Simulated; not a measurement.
How settings move the G0W0 gap of Cs3Sb (Fm-3m)

A 4-atom cell of Cs3Sb (Fm-3m) from a materials database, relaxed with r2SCAN; one-shot G0W0 without spin-orbit coupling. The values are computed, spin-unpolarised, and not measurements.

```
Cs Sb
1.0
     0.00000    4.60726    4.60726
     4.60726    0.00000    4.60726
     4.60726    4.60726    0.00000
Cs Sb
3 1
Direct
  0.75000 0.75000 0.75000
  0.25000 0.25000 0.25000
  0.50000 0.50000 0.50000
  0.00000 0.00000 0.00000
```

Gaps are read over the mesh points alone. G0W0 here is at a finite number of bands, screening cutoff and k mesh, not at the basis limit.
```json
{"start": "r2SCAN", "potentials": "PAW", "frequency model": "contour deformation", "mesh": "2×2×2", "empty bands": "317", "screening cutoff (eV)": "80", "Kohn-Sham gap (eV)": "1.22", "G0W0 gap (eV)": "1.47", "rough cost": "27 core-seconds"}
{"start": "r2SCAN", "potentials": "PAW", "frequency model": "contour deformation", "mesh": "2×2×2", "empty bands": "735", "screening cutoff (eV)": "140", "Kohn-Sham gap (eV)": "1.22", "G0W0 gap (eV)": "1.51", "rough cost": "110 core-seconds"}
{"start": "r2SCAN", "potentials": "PAW", "frequency model": "contour deformation", "mesh": "2×2×2", "empty bands": "1351", "screening cutoff (eV)": "210", "Kohn-Sham gap (eV)": "1.22", "G0W0 gap (eV)": "1.52", "rough cost": "8 core-minutes"}
{"start": "HSE06", "potentials": "PAW", "frequency model": "contour deformation", "mesh": "2×2×2", "empty bands": "735", "screening cutoff (eV)": "140", "Kohn-Sham gap (eV)": "1.30", "G0W0 gap (eV)": "1.63", "rough cost": "7 core-minutes"}
{"start": "LDA", "potentials": "PAW", "frequency model": "contour deformation", "mesh": "2×2×2", "empty bands": "735", "screening cutoff (eV)": "140", "Kohn-Sham gap (eV)": "0.42", "G0W0 gap (eV)": "1.10", "rough cost": "110 core-seconds"}
{"start": "PBE", "potentials": "PAW", "frequency model": "contour deformation", "mesh": "2×2×2", "empty bands": "735", "screening cutoff (eV)": "140", "Kohn-Sham gap (eV)": "0.69", "G0W0 gap (eV)": "1.26", "rough cost": "110 core-seconds"}
{"start": "r2SCAN", "potentials": "PAW", "frequency model": "Godby-Needs pole", "mesh": "2×2×2", "empty bands": "735", "screening cutoff (eV)": "140", "Kohn-Sham gap (eV)": "1.22", "G0W0 gap (eV)": "1.50", "rough cost": "2.4 core-minutes"}
{"start": "r2SCAN", "potentials": "PAW", "frequency model": "contour deformation", "mesh": "4×4×4", "empty bands": "317", "screening cutoff (eV)": "80", "Kohn-Sham gap (eV)": "1.28", "G0W0 gap (eV)": "1.64", "rough cost": "2.9 core-minutes"}
{"start": "r2SCAN", "potentials": "norm-conserving", "frequency model": "contour deformation", "mesh": "2×2×2", "empty bands": "735", "screening cutoff (eV)": "140", "Kohn-Sham gap (eV)": "1.22", "G0W0 gap (eV)": "1.50", "rough cost": "5 core-minutes"}
```

The quasiparticle gap on this mesh is 1.52 eV (X to Γ), against 1.22 eV from r2SCAN: +0.30 eV. Renormalisation factors Z lie between 0.71 and 0.75.

Raising bands and cutoff together moves the gap by +0.04 eV (80 to 140 eV), then +0.01 eV (140 to 210 eV); the last step is small, which bounds nothing strictly. Starting from HSE06 (1.30 eV against r2SCAN's 1.22 eV) gives 1.63 eV, +0.12 eV from G0W0@r2SCAN at the same screening cutoff. Starting from LDA (0.42 eV against r2SCAN's 1.22 eV) gives 1.10 eV, -0.41 eV from G0W0@r2SCAN at the same screening cutoff. Starting from PBE (0.69 eV against r2SCAN's 1.22 eV) gives 1.26 eV, -0.25 eV from G0W0@r2SCAN at the same screening cutoff. The Godby-Needs plasmon pole differs from contour deformation by -0.01 eV. A 4×4×4 mesh in place of 2×2×2 changes the opening over r2SCAN by +0.11 eV (the gap on the mesh by +0.17 eV, the r2SCAN gap by +0.06 eV). Norm-conserving potentials (wave cutoff 1230 eV against 500 eV) shift the quasiparticle gap by -0.01 eV and the r2SCAN gap by 0.00 eV. r2SCAN runs take a wave cutoff of 500 eV.

Hardware for the timed runs behind this: 2 threads of Intel Xeon Platinum 8488C (Sapphire Rapids). The hosts were shared with other jobs. The program was a development build.
